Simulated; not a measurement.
**BN: the cell at several levels of theory**

Aim: relax the published phase of BN (P6_3/mmc) with PBE-D3(BJ), r2SCAN+rVV10 and PBE-D4 and see how far the functionals disagree on the cell.

The COD entry's cell or inner coordinates are ideal or old and differ from later refinements, so a difference from it is no clean test against experiment.

The runs shown are made with an electronic-structure code. PAW datasets, plane waves, zero pressure. Calculated at 0 K for a non-magnetic cell.

**1. The system as given**

Space group P6_3/mmc (No. 194), hexagonal; conventional cell a = 2.498 Å, c = 6.636 Å, 8.97 Å³ an atom. Near B stand 3 N at 1.44 Å; near N stand 3 B at 1.44 Å.

The structure in full:

```
B N
1.0
     2.49824    0.00000    0.00000
    -1.24912    2.16354    0.00000
     0.00000    0.00000    6.63570
B N
2 2
Direct
  0.33333 0.66667 0.25000
  0.66667 0.33333 0.75000
  0.33333 0.66667 0.75000
  0.66667 0.33333 0.25000
```

**2. Relaxing with PBE-D3(BJ)**

input.yaml reads:

```yaml
crystal:
  lattice:
    - [2.49824, 0.0, 0.0]
    - [-1.24912, 2.1635393048, 0.0]
    - [0.0, 0.0, 6.6357]
  atoms:
    - { symbol: B, position: [0.3333333333, 0.6666666667, 0.25] }
    - { symbol: B, position: [0.6666666667, 0.3333333333, 0.75] }
    - { symbol: "N", position: [0.3333333333, 0.6666666667, 0.75] }
    - { symbol: "N", position: [0.6666666667, 0.3333333333, 0.25] }
kpoints:
  mp_grid: { grid: [12, 12, 4] }
hamiltonian:
  xc: pbe
  dispersion: d3bj
scf:
  occupations: { method: fermi_dirac, width: 0.02 }
relax:
  f_tol: 0.005
  cell: {}
```

Command:

```sh
$ dft run input.yaml --threads 2 --pin off --max-ram 4608MiB --backend cpu --events-out ev --progress --plain --runs-dir out
```

The runs that follow: Relaxing with r2SCAN+rVV10; Relaxation with PBE-D4.

**Question.** What will these runs give? Wanted: for each run, a; c; volume; space group; SCF geometries.

**Answer**, as computed:

```
       level  a (Å)  c (Å)  volume (Å³/atom)  space group  SCF geometries
  PBE-D3(BJ)  2.506  6.614             8.996     P6_3/mmc               6
r2SCAN+rVV10  2.501  6.524             8.832     P6_3/mmc               4
      PBE-D4  2.507  6.554             8.919     P6_3/mmc               6
```

What this shows: From the start to the first minimum the volume moved by +0.3 %. The volume runs from r2SCAN+rVV10 (least) to PBE-D3(BJ) (most), a spread of 1.9 %, or 0.6 % in length if all axes shared it alike. A measured a is 2.504 Å (a printed reference work, textbook); the misses are PBE-D3(BJ) +0.1 %, r2SCAN+rVV10 -0.1 %, PBE-D4 +0.1 %. A measured c is 6.6612 Å (a printed reference work, textbook); the misses are PBE-D3(BJ) -0.7 %, r2SCAN+rVV10 -2.1 %, PBE-D4 -1.6 %. The calculation is for a static lattice, without the thermal expansion and zero-point motion that a measured cell holds.

**Sources of the measured values.**

Q: Is the gap direct or indirect, and at what energy does it appear?

A: In bulk crystals it is indirect. Photoluminescence at 8 K from crystals grown at high pressure and temperature shows phonon-assisted lines at 5.76, 5.79, 5.86 and 5.89 eV, which the authors take as proof of an indirect gap [3]. Reflectance of a bulk crystal at 10 K has a maximum at 6.1 eV, assigned to direct excitons [6]. A film laid down on sapphire by pulsed laser deposition absorbs most strongly near 214 nm at room temperature, and a Tauc plot was read as a direct gap of about 5.95 eV [8]. That reading is doubtful as a band gap, since the Tauc construction assumes band-to-band absorption without excitonic effects and the edge here is strongly excitonic. An exciton lies below the quasiparticle gap of its own kind, direct or indirect, by its binding energy, some tenths of an eV, and the phonon-assisted lines lie lower still by the energy of the emitted phonon.

Q: How wide are the valence bands?

A: Angle-resolved photoemission at 25 K, on a bulk-like flake exfoliated onto Nb-doped TiO₂, gives 6.8 eV for the π band and 19.4 eV for the π and σ bands together [5].

Q: What are the zone-centre phonon frequencies?

A: The high-frequency in-plane E₂g Raman mode lies at 1366.6 ± 0.2 cm⁻¹ as a mean over six bulk crystals [1], and at 1365.46 ± 0.04 cm⁻¹ in a floating-zone crystal of natural isotopic composition at 295 K [2]. The difference of 1.1 cm⁻¹ exceeds both stated errors and may come from spectrometer calibration. The interlayer shear mode of the same floating-zone crystal is at 51.78 ± 0.09 cm⁻¹ [2]. The infrared-active in-plane E₁u TO mode, fitted to room-temperature reflectance of three epitaxial films on sapphire between 8 and 60 nm thick, falls between 1367.15 and 1368.66 cm⁻¹ [7]; strain may contribute to this spread.

Q: How strongly do the layers bind?

A: Force microscopy on small mesas in ambient air at room temperature gives a cohesion energy of 0.326 ± 0.026 J/m² when the layers are pulled apart and 0.372 ± 0.015 J/m² when they are sheared [4]. The authors suggest that a little friction raises the shear result [4]. The first value is therefore the better one to set beside a calculated interlayer binding energy.

Q: What does pressure do?

A: Earlier work quoted in [3] found that the absorption edge moves down by 36 ± 1 meV/GPa up to 2.3 GPa. Other earlier measurements, also quoted there, show the high- and low-frequency E₂g modes rising by about 4 and 5 cm⁻¹/GPa between 0 and 11 GPa, and place the change to wurtzite BN near 13 GPa [3]. That pressure probably marks a kinetic onset on compression, so it is not a test of the enthalpy crossing between the two phases.

Sources

[1] "Raman Signature and Phonon Dispersion of Atomically Thin Boron Nitride" (2020, arXiv:2008.01656)
[2] "Growth of hexagonal BN crystals by traveling-solvent floating zone" (2024, arXiv:2412.17195)
[3] "Spontaneous emission of color centers at 4eV in hexagonal boron nitride under hydrostatic pressure" (2019, arXiv:1905.07985)
[4] "Direct measurements of interfacial adhesion in 2D materials and van der Waals heterostructures in ambient air" (2020, doi:10.1038/s41467-020-19411-7)
[5] "Electronic Structure of Exfoliated and Epitaxial Hexagonal Boron Nitride" (2018, arXiv:1807.11252)
[6] "Direct band-gap crossover in epitaxial monolayer boron nitride" (2019, doi:10.1038/s41467-019-10610-5)
[7] "Temperature induced giant shift of phonon energy in epitaxial boron nitride layers" (2022, arXiv:2204.12905)
[8] "Unidirectional domain growth of hexagonal boron nitride thin films" (2022, arXiv:2208.09469)

From a printed reference work, textbook, for a bulk crystal of BN: lattice constant a 2.504 Å; lattice constant c 6.6612 Å.

Wall times with 4 atoms in the input: PBE-D3(BJ) relaxation, 3.9 s; PBE-D4 relaxation, 6.5 s; r2SCAN+rVV10 relaxation, 10 s. They ran on 2 threads of Arm Neoverse V1. This isn't a like-for-like benchmark. The hosts were shared with other jobs. The program was a development build.
